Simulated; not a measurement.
The system is Cu3Pd.

```
Pd Cu
1.0
     3.69000    0.00000    0.00000
     0.00000    3.69000    0.00000
     0.00000    0.00000    3.69000
Pd Cu
1 3
Cartesian
  0.0000 0.0000 0.0000
  1.8450 1.8450 0.0000
  1.8450 0.0000 1.8450
  0.0000 1.8450 1.8450
```

* Program: an electronic-structure code
* Task: relaxation of cell and atoms
* Functional: BLYP
* Potentials or basis: built-in PAW
* Cutoff: 420 eV (not typed: the program's choice for these potentials)
* k mesh: 7 × 7 × 7
* Occupations: fermi-dirac, width 0.05 eV
* Spin: no spin polarisation

At the start: volume 12.56 Å³/atom.

Problem. How do energy, volume and symmetry change on relaxing?

Solution. It ends after 7 steps and the volume is 13.68 Å³/atom (+8.9 %); space group Pm-3m (No. 221, to 0.05 Å).

Step by step:
| step | energy change (eV) | largest force (eV/Å) | volume (Å³) |
| --- | --- | --- | --- |
| 1 | 0.0000 | 0.0000 | 50.24 |
| 2 | -0.1485 | 0.0000 | 53.29 |
| 3 | -0.1619 | 0.0000 | 54.47 |
| 4 | -0.1622 | 0.0000 | 54.67 |
| 5 | -0.1644 | 0.0000 | 54.67 |
| 6 | -0.1644 | 0.0000 | 54.70 |
| 7 | -0.1644 | 0.0000 | 54.70 |

Final structure:
```xyz
4
Lattice="3.7961 0.0000 0.0000 0.0000 3.7961 0.0000 0.0000 0.0000 3.7961" Properties=species:S:1:pos:R:3 pbc="T T T"
Pd    0.0000    0.0000    0.0000
Cu    1.8980    1.8980    0.0000
Cu    1.8980    0.0000    1.8980
Cu    0.0000    1.8980    1.8980
```

Caveat: the plane-wave basis is chosen anew once the cell has moved, so the energies of steps on either side of that aren't comparable; the PAW data sets come from PBE, with cores solved anew for the run's functional, which leaves a small shift of forces and pressure.

The BLYP cell relaxation behind this (4 atoms in its input) needed 12 s (wall time) on 2 threads of Arm Neoverse V1, with a peak memory of 0.37 GiB. Command: `dft run input.yaml --threads 2 --pin off --max-ram 5632MiB --backend cpu --events-out ev --progress --plain --runs-dir out`. The host was shared with other jobs. The program was a development build.
